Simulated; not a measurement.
ZrO2 (Pnma) from a database of computed structures, relaxed with r2SCAN. Space group Pnma (No. 62), orthorhombic; conventional cell a = 7.676 Å, b = 3.446 Å, c = 5.418 Å, 11.94 Å³ an atom. Zr has 7 O at 2.07–2.25 Å; O has 4 Zr at 2.15–2.25 Å; O has 3 Zr at 2.07–2.12 Å.

```cif
data_structure
_symmetry_space_group_name_H-M 'Pnma'
_symmetry_Int_Tables_number 62
_cell_length_a 7.6756
_cell_length_b 3.4463
_cell_length_c 5.4180
_cell_angle_alpha 90.000
_cell_angle_beta 90.000
_cell_angle_gamma 90.000
_cell_volume 143.32
loop_
_atom_site_label
_atom_site_type_symbol
_atom_site_symmetry_multiplicity
_atom_site_Wyckoff_symbol
_atom_site_fract_x
_atom_site_fract_y
_atom_site_fract_z
_atom_site_occupancy
Zr1 Zr 4 c 0.83071 0.25000 0.14453 1
O1 O 4 c 0.10988 0.25000 0.10801 1
O2 O 4 c 0.35644 0.75000 0.12981 1
```

4 runs of a PAW code on this cell differ in the functional (and in the settings that go with it). Levels are in eV from each run's valence top; v1 is the last filled band, c1 the first empty one.

Run A, mean stress -2.4 GPa (compression positive):
```tsv
point	v2	v1	c1	c2
Γ	-0.56	-0.27	5.80	6.23
X	-0.42	-0.42	6.21	6.21
S	-0.43	-0.43	6.52	6.52
Y	-0.10	-0.10	6.28	6.28
```

Run B, mean stress -2.4 GPa (compression positive):
```tsv
point	v2	v1	c1	c2
Γ	-0.55	-0.26	6.57	7.00
X	-0.41	-0.41	6.98	6.98
S	-0.44	-0.44	7.29	7.29
Y	-0.10	-0.10	7.05	7.05
```

Run C, mean stress +3.5 GPa (compression positive):
```tsv
point	v2	v1	c1	c2
Γ	-0.53	-0.26	4.15	4.58
X	-0.40	-0.40	4.52	4.52
S	-0.41	-0.41	4.87	4.87
Y	-0.09	-0.09	4.66	4.66
```

Run D, mean stress 0.0 GPa (compression positive):
```tsv
point	v2	v1	c1	c2
Γ	-0.54	-0.27	4.68	5.10
X	-0.41	-0.41	5.05	5.05
S	-0.41	-0.41	5.36	5.36
Y	-0.09	-0.09	5.13	5.13
```

Task: Match the runs to PBE, r2SCAN, HSE06, PBE0.

Result: A is HSE06, B is PBE0, C is PBE, D is r2SCAN. In order of the gap: PBE 4.15, r2SCAN 4.68, HSE06 5.80, PBE0 6.57 eV. The stress vanishes for r2SCAN, which relaxed the cell.

The values are computed, spin-unpolarised, and not measurements.

Spin-orbit coupling is left out.

The program warns that its thresholds are loose for a hybrid's stress.

The meshes of the hybrids are coarse, so their gaps aren't converged to the digits shown.

Wall time of the runs with 12 atoms in the input: r2SCAN single point, 4.8 s; PBE band structure, 6.7 s; r2SCAN relaxation, 23 s; PBE relaxation, 39 s; PBE0 single point, 46 s; HSE06 single point, 54 s. They ran on one NVIDIA H100 GPU, with 2 threads of AMD EPYC 7R13 (Zen 3). This isn't a like-for-like benchmark. The hosts were shared, so the times are rough. The program was a development build.
